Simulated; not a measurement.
How far is PAW off for InTe?

```yaml
crystal:
  lattice:
    - [3.88236, 0.00000, 0.00000]
    - [0.00000, 3.88236, 0.00000]
    - [0.00000, 0.00000, 3.88236]
  atoms:
    - { symbol: In, position: [0.00000, 0.00000, 0.00000] }
    - { symbol: Te, position: [0.50000, 0.50000, 0.50000] }
```

Atoms are numbered in the order listed.

Structure from Materials Project entry mp-2819 (possibly hypothetical), not relaxed further.

Spin–orbit coupling is left out, though it moves levels of the heavy atoms by tenths of an eV or more.

Methods: DFT, PBEsol, PAW with the program's default frozen-core files, scalar-relativistic; DFT, PBEsol, all-electron PAW with datasets made for the crystal, scalar-relativistic; DFT, PBEsol, all-electron LAPW, scalar-relativistic.

For PAW: a Γ-centred 11×11×11 k mesh, Fermi–Dirac smearing of 0.05 eV, cutoff 420 eV, no spin polarisation; the PAW files were made with PBE, and the program remakes their frozen cores for this functional. The crystal-made all-electron datasets (AE datasets) take a cutoff of 240 eV at this cell. LAPW targets a basis error of 0.5 meV/atom. The runs share mesh, smearing and spin set-up. Plane-wave (PAW) pressures include the program's estimate of the Pulay term.

Stress and pressure are positive in compression.

Levels count from the Fermi level.

```tsv
quantity	PAW	AE datasets	LAPW
pressure (GPa)	-2.68	-2.68	-2.68
highest filled level at Γ (eV)	-1.233	-1.233	-1.233
lowest empty level at Γ (eV)	4.215	4.214	4.214
highest filled level at M (eV)	-3.971	-3.971	-3.971
lowest empty level at M (eV)	0.456	0.456	0.456
```

PAW's pressure differs from the LAPW value by about 0.01 GPa or less.

Timing: 3 timed runs behind this (inputs of 2 atoms) took 9.6 to 26 s of wall time each, on one thread of Arm Neoverse V2. Launch command: `dft run input.yaml --threads 1 --pin off --max-ram 2048MiB --backend cpu --events-out ev --progress --plain --runs-dir out`. The hosts were shared, so the times are rough. The program was a development build.
